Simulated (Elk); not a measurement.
K2Se:

```xyz
3
Lattice="0.0000 3.8380 3.8380 3.8380 0.0000 3.8380 3.8380 3.8380 0.0000" Properties=species:S:1:pos:R:3 pbc="T T T"
Se    0.0000    0.0000    0.0000
K     5.7570    5.7570    5.7570
K     1.9190    1.9190    1.9190
```

Base run:

```yaml
Program: Elk 11.2.3 (patched build)
Functional: PBEsol
Potentials_or_basis: APW+lo
rgkmax: 8
k_mesh: 6 × 6 × 6
Occupations: fermi-dirac, width 0.05 eV
Spin: no spin polarisation
```

Its results: band gap on the k mesh 2.06 eV, indirect (least direct gap 2.20 eV).

**Question.** The run is repeated on the same cell with these changes: functional from PBEsol to TB-mBJ. What comes out?

**Answer.** Band gap on the k mesh 4.34 eV, indirect (least direct gap 4.44 eV).

Caveats: this is a model potential without an energy functional, so only levels have meaning (some runs).

Wall time of the runs with 3 atoms in the input: PBEsol band structure, 11 s; TB-mBJ band structure, 39 s. They ran on 8 threads of Arm Neoverse V2. The times give a sense of scale, and aren't a controlled comparison. The hosts were shared, so the times are rough.
